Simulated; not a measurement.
Write a Python script for the program through its Python package that makes the levels without and with spin-orbit coupling of BAs, space group P6_3mc. Use (first run): PBEsol, PAW, the default cutoff (420 eV here), 12×12×4 k-points, fixed occupations, D3BJ dispersion.

```xyz
4
Lattice="3.3909 0.0000 0.0000 -1.6955 2.9366 0.0000 0.0000 0.0000 5.6095" Properties=species:S:1:pos:R:3 pbc="T T T"
B     0.0000    1.9578    2.1018
B     1.6955    0.9789    4.9065
As    0.0000    1.9578    0.0018
As    1.6955    0.9789    2.8066
```

`bas.py`:
```python
"""Levels of BAs without and with spin-orbit coupling."""

from dataclasses import dataclass
import warnings

import dft as az


@dataclass
class Settings:
    kgrid: tuple[int, ...] = (12, 12, 4)
    occupations: str = "Fixed"
    functional: str = "pbesol"
    dispersion: str = "d3bj"


opts = Settings()

warnings.simplefilter("ignore", az.DeckWarning)

crystal = (
    az.Lattice.from_parameters(3.390934, 3.390934, 5.609546, alpha=90, beta=90, gamma=120)
    .space_group(186)
    .atom("B", (1 / 3, 2 / 3, 0.374676))
    .atom("As", (1 / 3, 2 / 3, 0.000323))
)

setup = (
    crystal.calculation()
    .kpoints(*opts.kgrid)  # sampling of the Brillouin zone
    .occupations(opts.occupations)  # no smearing
    .functional(opts.functional, dispersion=opts.dispersion)
    .band_table()  # levels at the mesh points
)
for label, variant in (("scalar-relativistic", setup), ("spin-orbit", setup.spin(soc=True))):
    data = variant.run(threads=1).report
    zero = data["band_edges_ev"][0] if data.get("band_edges_ev") else data["fermi_energy_ev"]
    near = [round(e - zero, 3) for e in data["eigenvalues_ev"][0] if abs(e - zero) < 2]
    print(label)
    print("  band edges (eV):", [round(e, 3) for e in data.get("band_edges_ev") or []] or "none reported")
    print("  levels at k =", data["kpoints_frac"][0], "within 2 eV of the zero:", near)
```

```console
$ python bas.py
scalar-relativistic
  band edges (eV): [10.869, 11.918]
  levels at k = [0.0, 0.0, 0.0] within 2 eV of the zero: [-0.355, -0.0, 0.0, 1.992]
spin-orbit
  band edges (eV): [10.938, 11.918]
  levels at k = [0.0, 0.0, 0.0] within 2 eV of the zero: [-0.462, -0.462, -0.114, -0.114, -0.0, 0.0, 1.924, 1.924]
```

Notes:
- The computed bands are complete only to about 2.6 eV above the Fermi level.
- This cell is a computed structure, which may not be the phase found in nature.
- Levels are Kohn-Sham eigenvalues on this mesh.
- With spin-orbit coupling each level holds one electron and, with inversion or at time-reversal points, comes in pairs; a window in energy can cut a split set.
- Finished in 33 s on 1 thread of Arm Neoverse V2, on a shared host, peak memory 0.63 GiB.
